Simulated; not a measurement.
Runs of the program on ScB2. It takes space group P6/mmm (No. 191, hexagonal). Conventional cell: a = 3.150 Å, b = 3.150 Å, c = 3.520 Å, α = 90.00°, β = 90.00°, γ = 120.00°. Around Sc (site symmetry 6/mmm) lie 12 B at 2.53 Å. B (site symmetry -6m2) is surrounded by 3 B at 1.82 Å.

| task | level | U | smearing | points for each segment of the path | hubbard projectors | double counting | gap on the mesh (eV) | pressure (GPa) |
| --- | --- | --- | --- | --- | --- | --- | --- | --- |
| single point | PBEsol | - | gaussian 0.05 eV | - | - | - | none | -4.9 |
| band structure | PBEsol+U | Sc d U = 4 eV | fermi-dirac 0.05 eV | 14 | ortho-atomic (the default) | fll (the default) | none | 0.4 |
| band structure | PBEsol+U | Sc d U = 1 eV | fermi-dirac 0.05 eV | 14 | ortho-atomic (the default) | fll (the default) | none | -3.6 |
| band structure | PBEsol+U | Sc d U = 2 eV | fermi-dirac 0.05 eV | 14 | ortho-atomic (the default) | fll (the default) | none | (a) |
| band structure | PBEsol | - | fermi-dirac 0.05 eV | 14 | - | - | none | -4.9 |

Alike in all rows: potentials or basis built-in PAW; no spin polarisation; cell as given; k mesh 10 × 10 × 8; cutoff (eV) 420.

Estimate the missing entries.

(a) -2.3.

Caveats: the PAW data sets come from PBE, with cores solved anew for the run's functional, which leaves a small shift of forces and pressure; U without spin polarisation on a metal has little footing (some runs); the U is typed as a test and isn't derived for this compound (some runs).

A k mesh can miss the band edges.

A gap of «none» marks a metal or a gap under the smearing width.

Not every run made on this cell is shown here.

Wall-clock times with 3 atoms in the input: PBEsol band structure, 0.87 s on 2 threads of AMD EPYC 9R45 (Zen 5); PBEsol+U band structure (3 runs), 1.2 to 1.5 s each on 2 threads of AMD EPYC 9R45 (Zen 5); PBEsol single point, 1.6 s on one thread of Intel Xeon at 2.3 GHz. The times give a sense of scale, and aren't a controlled comparison. The hosts were shared with other jobs. The program was a development build.
